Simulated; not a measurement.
# AgI: response to strain, part 2 of 2

Aim: deform AgI (zz strain of -2 %) and compute stress, forces and field gradients with LAPW, PAW and all-electron datasets made for the crystal.

DFT PBEsol; a database cell (COD). «Crystal datasets» are all-electron PAW datasets made for this crystal. The steps go on from the part before.

### 5 Datasets made for this crystal

Input file input.yaml:

```yaml
crystal:
  lattice:
    - [4.58, 0.0, 0.0]
    - [0.0, 4.58, 0.0]
    - [0.0, 0.0, 5.88]
  atoms:
    - { symbol: Ag, position: [0.0, 0.0, 0.0] }
    - { symbol: Ag, position: [0.5, 0.5, 0.0] }
    - { symbol: I, position: [0.5, 0.0, 0.3] }
    - { symbol: I, position: [0.0, 0.5, 0.7] }
kpoints:
  mp_grid: { grid: [5, 5, 4] }
scf:
  occupations: { method: fermi_dirac, width: 0.01 }
hamiltonian:
  xc: pbesol
  pseudopotentials: { kind: all_electron, datasets: crystal }
output:
  forces: true
  stress: true
  eigenvalues: true
  efg: { contact_densities: true }
```

Launch:

```bash
$ dft run input.yaml --threads 1 --pin off --max-ram 6144MiB --backend cpu --events-out ev --progress --plain --runs-dir out
```

What it wrote:

```text
hamiltonian.pseudopotentials.datasets: crystal makes datasets for this crystal and solves the spheres of its atoms anew in each pass: cutoff 240.0 eV, the density's 960.0 eV; for an error of 0.50 meV an atom under PBE, 2.0 meV for the cell; an energy difference from a run of another recipe may be off by several times the error for the cell, under r2SCAN by more, where some 0.1 meV an atom stays at smaller errors; Ag in spheres of 1.376 Å, 11 of its electrons in bands, 8 on its site; I in spheres of 1.376 Å, 7 of its electrons in bands, 10 on its site; only band paths and densities of states list, in semicore columns, the levels of the semicore shells that are solved separately: 4s of Ag, 4p of Ag, 4d of I
Ag, I: output.efg is read without spin–orbit coupling, which moves field gradients at and beside such atoms by some per cent and up to a factor of two; PAW files take it under magnetization.noncollinear and magnetization.spin_orbit
Engine: dft
Pseudopotentials: kind: all_electron
Pseudopotential: Ag, paw, valence charge 19, recommended cutoff 240 eV (normal), Koelling and Harmon's equation, gaussian nucleus
Pseudopotential: I, paw, valence charge 17, recommended cutoff 240 eV (normal), Koelling and Harmon's equation, gaussian nucleus
Functional definition: PBEsol
  exchange = pbesol_x
  correlation = pbesol_c
Crystal: 4 atoms, lattice volume = 123.341 Å³
Basis set: ecut = 240 eV, 1027 PW (Γ), exchange–correlation on 48×48×60 points (8 copies of the dense FFT grid, shifted against one another)
Bands: 22, of which v1, the nominal top of the filled ones, is band 18 counted from 1 (17 counted from 0)
Symmetry: 16 space group operations
Space group: P4/nmm (ITA 129), of the structure as read, at distance tolerance 5.0e-5 Å
k-points: 18 of 100
Non-local potential: Ag, projectors of the file, l = 0: 1, l = 1: 1, l = 2: 2
Non-local potential: I, projectors of the file, l = 0: 1, l = 1: 1
PAW form: soft (Blöchl's): semilocal exchange-correlation on the pseudo side does not see the compensation charge
PAW one-centre angular grid: Ag, 590 points (default); XC on its mesh's 1875 points in the sphere
PAW one-centre angular grid: I, 110 points (default); XC on its mesh's 1859 points in the sphere
Initial density: superposition of atomic densities (neutral atoms: chi_scale 0, normalization atom)
Initial wavefunctions: pseudopotential atomic-orbital guess
Functional: x = pbesol(κ = 0.804, μ = 0.12345679012345678), c = pbesol(β = 0.046)
iter 1 solved again at ethr=3.42e-3 eV; its pass at ethr=1.00e-1 eV (dr2=1.23e0 eV) is discarded
SCF iter   1: F=—  HF=-676299.575187 eV  |F-HF|=—  |Δ(HF+E_count)|=         —  Δρ=2.42e-2  dr2=1.07e0  ethr=3.42e-3  ⟨swp⟩=5.7  Hψ=2173  notcnv=0
preconditioner: auto → Resta (q_TF=auto, 2.222 Å⁻¹)  ε∞=7.7  [insulator: Δε(μ)=1.003 eV  Ē_g=7.740 eV  σ=0.010 eV  W_gap=1.00  n_scr=28 (ndim 8)  ℏωp=20.1 eV  f_vac=0.005  D(μ)=0.00/eV (n_scr^D=0)  ε∞_Penn≈7.7]
SCF iter   2: F=—  HF=-676299.336847 eV  |F-HF|=—  |Δ(HF+E_count)|=   2.38e-1  Δρ=8.05e-3  dr2=1.08e-1  ethr=2.98e-3  ⟨swp⟩=3.1  Hψ=868  notcnv=0
SCF iter   3: F=—  HF=-676299.300068 eV  |F-HF|=—  |Δ(HF+E_count)|=   3.68e-2  Δρ=3.75e-3  dr2=2.08e-2  ethr=3.00e-4  ⟨swp⟩=3.3  Hψ=1044  notcnv=0  defer=2
SCF iter   4: F=—  HF=-676299.302061 eV  |F-HF|=—  |Δ(HF+E_count)|=   1.99e-3  Δρ=2.11e-3  dr2=4.74e-3  ethr=5.78e-5  ⟨swp⟩=3.3  Hψ=1111  notcnv=0  defer=2
SCF iter   5: F=—  HF=-676299.303219 eV  |F-HF|=—  |Δ(HF+E_count)|=   1.16e-3  Δρ=1.07e-3  dr2=1.26e-3  ethr=1.32e-5  ⟨swp⟩=2.4  Hψ=801  notcnv=0  defer=3
iter 6 solved again at ethr=1.16e-7 eV; its pass at ethr=3.50e-6 eV (dr2=4.17e-5 eV) is discarded
SCF iter   6: F=—  HF=-676299.303236 eV  |F-HF|=—  |Δ(HF+E_count)|=   1.62e-5  Δρ=1.69e-4  dr2=4.26e-5  ethr=1.16e-7  ⟨swp⟩=3.0  Hψ=1783  notcnv=0
SCF iter   7: F=—  HF=-676299.303285 eV  |F-HF|=—  |Δ(HF+E_count)|=   4.99e-5  Δρ=9.38e-5  dr2=1.14e-5  ethr=1.16e-7  ⟨swp⟩=2.7  Hψ=744  notcnv=0
SCF iter   8: F=—  HF=-676299.303291 eV  |F-HF|=—  |Δ(HF+E_count)|=   5.97e-6  Δρ=2.04e-5  dr2=7.55e-7  ethr=3.16e-8  ⟨swp⟩=3.0  Hψ=809  notcnv=0
SCF iter   9: F=—  HF=-676299.303292 eV  |F-HF|=—  |Δ(HF+E_count)|=   6.96e-7  Δρ=1.03e-5  dr2=2.20e-7  ethr=2.10e-9  ⟨swp⟩=3.0  Hψ=966  notcnv=0
SCF iter  10: F=-676299.303292 eV  HF=-676299.303292 eV  |F-HF|=1.51e-8  |Δ(HF+E_count)|=   9.84e-8  Δρ=3.01e-6  dr2=2.12e-8  ethr=6.12e-10  ⟨swp⟩=3.0  Hψ=799  notcnv=0
SCF 1 converged in 10 iterations: F = -676299.303293 eV  dr2 = 2.12e-8
  Residual-converged pass: ⟨swp⟩=3.3  Hψ=1029  notcnv=0  max |occ|·‖R‖ = 6.6e-6 eV (tolerance 6.7e-6 eV)  dr2=2.16e-8  dr2_onsite=3.90e-9  max |Δocc| = 0.0e0
SCF converged after 10 iterations
Free energy (F): -676299.303293 eV
Harris-Foulkes:  -676299.303293 eV  (|F-HF|=1.51e-8)
Internal energy: -676299.303293 eV  (E = F + TS)
E sigma→0 (E₀):  -676299.303293 eV
Past the cutoff: the bands carry plane waves up to 1.75 times it, of which those up to 1.5 times it add -0.000352 eV an atom, each by itself; the spheres take 0.000446 eV an atom off the energy for waves past 1.75 times it
By the cutoff:   a pressure is off by up to 0.007 GPa (1.2 times the spheres' own share and the shells' term, over an atom's volume, and 0.004 GPa: a bound that held against runs at twice the plane waves)
Past the cutoffs: a stress includes 0.0016 GPa for waves and charges beyond them, in addition to the slope of what the spheres take
In the spheres:  the bands' charges fall short by 9.7e-7 e at most (sound up to 1e-3), those of shells solved beside the bands by 1.8e-7 e (sound up to 5e-4)
Fermi energy:    10.040368 eV
--- Per-component energies (eV) ---
  The terms above E_closure are by the made datasets' own strengths, without shells solved beside the bands.
--- Forces (eV/Å), atoms counted from 1 ---
  atom   1  Ag    -0.00000000     0.00000000     0.00000000
  atom   2  Ag     0.00000000     0.00000000    -0.00000000
  atom   3  I      0.00000000     0.00000000    -0.32386316
  atom   4  I      0.00000000     0.00000000     0.32386316
  max |Σ_I F_I| component: 5.55e-17 eV/Å
--- Stress (GPa, compression-positive) ---
       -1.841646       0.000000      -0.000000
        0.000000      -1.841646       0.000000
       -0.000000       0.000000      -0.977448
  P = ⅓ Tr σ = -1.5536 GPa (-15.536 kbar)
  It holds what live shells' own plane waves past their cutoff add
--- PAW observables at the nuclei: V_zz in 10²¹ V/m², potentials from the cell's mean, atoms counted from 1 ---
  atom   1  Ag V_zz =    -0.400755   η = 0.0000   by run symmetry: allowed
            electrostatic potential = -7473.020924 V   contact ρ = 946950.507865 e/Å³
  atom   2  Ag V_zz =    -0.400755   η = 0.0000   by run symmetry: allowed
            electrostatic potential = -7473.020924 V   contact ρ = 946950.507865 e/Å³
  atom   3  I  V_zz =    +9.487843   η = 0.0000   by run symmetry: allowed
            electrostatic potential = -8886.770612 V   contact ρ = 1601484.103305 e/Å³
  atom   4  I  V_zz =    +9.487843   η = 0.0000   by run symmetry: allowed
            electrostatic potential = -8886.770612 V   contact ρ = 1601484.103305 e/Å³
--- Band table (eV; the first three rows and the last of 18) ---
  k-point 0: bands = ["-3.4555", "-2.7796", "4.6038", "5.2202", "5.2313", "5.2313", "5.4615", "5.8741", "5.8741", "6.4865", "6.7134", "6.7944", "7.1460", "7.4690", "7.4690", "8.6645", "9.4476", "9.4476", "10.6262", "12.6213"]
  k-point 1: bands = ["-3.3740", "-2.8704", "4.6415", "5.1143", "5.1339", "5.1339", "5.4620", "5.9602", "5.9602", "6.5018", "6.7133", "6.7662", "7.1460", "7.6868", "7.6868", "8.4554", "9.1428", "9.1428", "11.4900", "12.8007"]
  k-point 2: bands = ["-3.2392", "-3.0145", "4.7330", "4.9562", "5.0575", "5.0575", "5.4625", "6.0211", "6.0211", "6.5174", "6.7133", "6.7188", "7.1460", "8.0687", "8.0687", "8.3627", "8.6835", "8.6835", "12.7677", "13.1596"]
  k-point 17: bands = ["-2.9490", "-2.9240", "4.9596", "5.1558", "5.5144", "5.5241", "5.7355", "5.7484", "6.0777", "6.1105", "6.4267", "6.5173", "6.5535", "6.6009", "7.1044", "7.6224", "7.7764", "8.2558", "13.4801", "13.9563"]
```

Run time: 13 s. Hardware: 1 thread of Intel Xeon Platinum 8488C (Sapphire Rapids), shared host; peak memory 0.58 GiB.

Result: pressure -1.55 GPa; gap on the k mesh 1.18 eV; largest force 0.324 eV/Å; Vzz Ag1 -0.40 (η = 0.00), I3 9.49 (η = 0.00) (10²¹ V/m²).

### 6 Side by side

Stress (GPa, compression positive):

| method | xx | yy | zz | yz | xz | xy |
| --- | --- | --- | --- | --- | --- | --- |
| LAPW | -1.84 | -1.84 | -0.98 | 0.00 | 0.00 | 0.00 |
| PAW | -1.85 | -1.85 | -0.99 | 0.00 | 0.00 | 0.00 |
| crystal datasets | -1.84 | -1.84 | -0.98 | 0.00 | 0.00 | 0.00 |

Forces (eV/Å):

| atom | LAPW x | LAPW y | LAPW z | PAW x | PAW y | PAW z | crystal datasets x | crystal datasets y | crystal datasets z |
| --- | --- | --- | --- | --- | --- | --- | --- | --- | --- |
| Ag1 | 0.000 | 0.000 | 0.000 | 0.000 | 0.000 | 0.000 | 0.000 | 0.000 | 0.000 |
| Ag2 | 0.000 | 0.000 | 0.000 | 0.000 | 0.000 | 0.000 | 0.000 | 0.000 | 0.000 |
| I3 | 0.000 | 0.000 | -0.324 | 0.000 | 0.000 | -0.326 | 0.000 | 0.000 | -0.324 |
| I4 | 0.000 | 0.000 | 0.324 | 0.000 | 0.000 | 0.326 | 0.000 | 0.000 | 0.324 |

```
          method  pressure (GPa)  gap on the k mesh (eV)  largest force (eV/Å)  Vzz Ag1 (10²¹ V/m²)  Vzz I3 (10²¹ V/m²)  SCF cycles, all passes
            LAPW           -1.55                    1.18                 0.324                    –                   –                       9
             PAW           -1.56                    1.18                 0.326                -0.40                9.40                       7
crystal datasets           -1.55                    1.18                 0.324                -0.40                9.49                      10
```

### 7 What came out

The summary covers parts 1 to 2.

```
                                 quantity                                              value
                                 pressure  LAPW -1.55, PAW -1.56, crystal datasets -1.55 GPa
largest shear or deviatoric stress (LAPW)                                           0.58 GPa
```

The largest part of the stress beyond the pressure is 0.58 GPa in size, in the zz component; the atoms are carried along and not relaxed. No run of the undeformed cell stands beside it, so the pressure holds what the given cell had before the change. Crystal datasets: stress within 0.01 GPa of LAPW, forces within 1 meV/Å. Spin-orbit coupling is left out, though the cell holds I; in elements this heavy it can shift bands and gaps by tenths of an eV.

The gaps are Kohn-Sham values of a semilocal functional, not quasiparticle or optical gaps. Such gaps usually fall short of the measured ones; spin-orbit coupling, left out here, narrows gaps with I, so the two errors partly cancel.
